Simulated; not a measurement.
A first try at a charge-density difference against the sublattices of B2W, space group P6/mmm, using the program through its Python package.

Script `run_drho.py`:
```python
"""Density difference of B2W against its sublattices."""

import dft as az
import numpy as np

params = {
    "occupations": "fermi_dirac",
    "width_ev": 0.1,
    "functional": "lda",
    "max_iterations": 70,
    "cutoff_ev": 460,
    "mesh": (11, 11, 9),
}

vectors0 = np.array([
    [3.02, 0.0, 0.0],
    [-1.51, 2.615397, 0.0],
    [0.0, 0.0, 3.05],
])
sites = [
    ("B", (1 / 3, 2 / 3, 0.5)),
    ("B", (2 / 3, 1 / 3, 0.5)),
    ("W", (1 / 3, 2 / 3, 0.5)),
]


def on_lattice(cell):
    crystal = az.Crystal(lattice=az.Lattice.of(cell))
    for symbol, position in sites:
        crystal = crystal.atom(symbol, position)
    return crystal

# same cell, cutoff and mesh for the crystal and its parts
def solve(crystal):
    return (
        crystal.calculation()
        .occupations(params["occupations"], width=params["width_ev"])
        .functional(params["functional"])
        .scf(max_iterations=params["max_iterations"])
        .basis(params["cutoff_ev"], grid_basis="typed")
        .kpoints(*params["mesh"])
        .density()
        .run(threads=1)
    )


whole = solve(on_lattice(vectors0))
difference = whole.density().channels[0].density_e_per_ang3.copy()
binding = whole.report["free_energy_ev"]
for element in ["B", "W"]:
    part = az.Crystal(lattice=az.Lattice.of(vectors0))
    for symbol, position in sites:
        if symbol == element:
            part = part.atom(symbol, position)
    alone = solve(part)
    difference -= alone.density().channels[0].density_e_per_ang3
    binding -= alone.report["free_energy_ev"]
    print(f"{element} sublattice: {alone.report['n_electrons']:g} electrons, {alone.report['n_iterations']} iterations")

voxel = abs(np.linalg.det(vectors0)) / difference.size
print(f"energy of the crystal less its unpolarised sublattices: {binding / len(sites):.4f} eV/atom")
print(f"net charge of the difference {difference.sum() * voxel:.5f} e, charge rearranged {0.5 * np.abs(difference).sum() * voxel:.3f} e")
print(f"extremes {difference.min():.4f} and {difference.max():.4f} e/A^3")
for (symbol, position) in sites:
    index = tuple(int(round(p * n)) % n for p, n in zip(position, difference.shape))
    print(f"  change of the pseudo-density at the grid point nearest {symbol}: {difference[index]:+.4f} e/A^3")
profile = difference.mean(axis=(0, 1))
print("planar mean along the third vector:", np.round(profile[:: max(len(profile) // 12, 1)], 4))
```

`python run_drho.py` gives:
```text
Traceback (most recent call last):
  File "run_drho.py", line 47, in <module>
    whole = solve(on_lattice(vectors0))
  File "run_drho.py", line 43, in solve
    .run(threads=1)
     ~~~^^^^^^^^^^^
  ...
dft.RefusalError: atoms 0 (B) and 2 (W) coincide: fractional positions [0.3333333333333333, 0.6666666666666666, 0.5] and [0.3333333333333333, 0.6666666666666666, 0.5] are 0.00e0 Å apart, within the symmetry tolerance 1e-5 (fractional) on every axis — remove the duplicate or separate the sites (indices count the expanded atom list at the failing check: the typed cell's during the `space_group:` round-trip, otherwise the final one with `supercell:` and `defects:` applied)
```
(Library frames cut from the traceback.)

Find the fault and give the corrected script.

The fault: two atoms stand on one site, or all but. Mended:

```diff
--- before
+++ after
@@ -22,3 +22,3 @@
     ("B", (2 / 3, 1 / 3, 0.5)),
-    ("W", (1 / 3, 2 / 3, 0.5)),
+    ("W", (0.0, 0.0, 0.0)),
 ]
```

With that change:

Output of `python run_drho.py`:
```text
B sublattice: 6 electrons, 6 iterations
W sublattice: 14 electrons, 6 iterations
energy of the crystal less its unpolarised sublattices: -1.8530 eV/atom
net charge of the difference -0.00000 e, charge rearranged 0.619 e
extremes -0.2059 and 0.1969 e/A^3
  change of the pseudo-density at the grid point nearest B: -0.0999 e/A^3
  change of the pseudo-density at the grid point nearest B: -0.0999 e/A^3
  change of the pseudo-density at the grid point nearest W: -0.0504 e/A^3
planar mean along the third vector: [-0.0687 -0.019   0.0412  0.0538  0.0341 -0.0334 -0.0848 -0.0334  0.0341
  0.0538  0.0412 -0.019 ]
```

Spin is left out of this run. For a metal this k-point mesh is coarse: on a finer one energies can move by several to tens of meV an atom and pressures by half a GPa or more, differences at one mesh by less. Spin-orbit coupling, which matters for elements this heavy, is left out. The fields are valence quantities on the plane-wave grid; their values near the nuclei depend on the potentials. The structure is a deposited one; some such entries were measured under pressure or heat, so a shift against it needn't be the functional's error alone. Charge moved counts every rearrangement, bonding and polarisation too, and is no transfer between atoms; the bare sublattices are artificial references. Values near the nuclei depend on the potentials. Finished in 2.7 s on 1 thread of Intel(R) Xeon(R) Platinum 8488C (Sapphire Rapids) (shared host), peak memory 0.4 GiB.
